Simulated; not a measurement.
What does this script print? It uses the program's Python interface.

`inrh.cif`
```cif
data_InRh
_cell_length_a 3.196000
_cell_length_b 3.196000
_cell_length_c 3.196000
_cell_angle_alpha 90.00000
_cell_angle_beta 90.00000
_cell_angle_gamma 90.00000
_symmetry_space_group_name_H-M 'P 1'
_symmetry_Int_Tables_number 1
loop_
_symmetry_equiv_pos_as_xyz
'x, y, z'
loop_
_atom_site_label
_atom_site_type_symbol
_atom_site_fract_x
_atom_site_fract_y
_atom_site_fract_z
In1 In    0.500000    0.500000    0.500000
Rh2 Rh    0.000000    0.000000    0.000000
```

Script `run_vacuum.py`:
```python
'''Surface of InRh against the width of the vacuum.'''

from dataclasses import dataclass

import dft as az
from ase.build import surface
from ase.io import read
import numpy as np
import pandas as pd


@dataclass(frozen=True)
class Options:
    xc: str = 'pbesol'
    filling: str = 'fermi_dirac'
    smearing_width: float = 0.15
    kgrid: tuple[int, ...] = (5, 5, 1)


opts = Options()

atoms = read('inrh.cif')
# the plane is named in the basis of this cell
rows = []
for value in [3.0, 4.0, 5.0, 6.5, 8.0]:
    slab = surface(atoms, (1, 0, 0), 2, vacuum=value)
    slab.pbc = True
    calculation = (
        az.Crystal.from_ase(slab).calculation()
        .basis(31 * az.Ry)
        .functional(opts.xc)
        .occupations(opts.filling, width=opts.smearing_width)
        .kpoints(*opts.kgrid)
        .electric_field(axis=3, dipole_correction=True)
    )
    summary = calculation.run().report
    face = summary['work_function']
    rows.append((value, len(slab), summary['free_energy_ev'], face['dipole_moment_e_ang'], face.get('phi_plus_ev'), face.get('phi_minus_ev')))

print(pd.DataFrame(rows, columns=['vacuum each side (A)', 'atoms', 'F (eV)', 'dipole (e A)', 'phi upper (eV)', 'phi lower (eV)']).round(4).to_string(index=False))
```

```console
$ python run_vacuum.py
RunWarning: efield: at this solve's end the planar-averaged density reaches 3.06e-2 e/Å³ inside the ramp window [0.8574, 0.1426] (bound 1e-5 e/Å³); the window's nearer edge stands 1.46 Å from this [...]
 vacuum each side (A)  atoms      F (eV)  dipole (e A)  phi upper (eV)  phi lower (eV)
                  3.0      4 -23727.2336        0.0598          3.3650          4.7198
                  4.0      4 -23727.1990        0.0478          3.8405          4.7414
                  5.0      4 -23727.1947        0.0456          3.9241          4.7357
                  6.5      4 -23727.1942        0.0452          3.9293          4.7309
                  8.0      4 -23727.1941        0.0452          3.9296          4.7308
```
(Warnings from the package without file and line, shortened, repeats left out.)

Notes:
- Total energies depend on the potentials; only differences at equal settings carry meaning. A total without «per atom» is that of the whole cell that was run.
- The density doesn't vanish in the vacuum (a short gap or a low cutoff), which blurs the vacuum level.
- For a metal this k-point mesh is coarse: on a finer one energies can move by several to tens of meV an atom and pressures by half a GPa or more, differences at one mesh by less.
- The smearing is wide enough that free energy and stress hold a thermal part of the electrons.
- The starting cell is as deposited in a crystallographic database; the results hold for this polymorph, which needn't be the stable one.
- The slabs are thin, unrelaxed cuts of the structure as given, on a modest mesh, so the surface energy isn't converged; Miller indices refer to the cell as typed, and unlike faces give only a mean.
- The whole script took 17 s on 1 thread of Arm Neoverse V1, with other jobs on the host, peak memory 0.52 GiB.
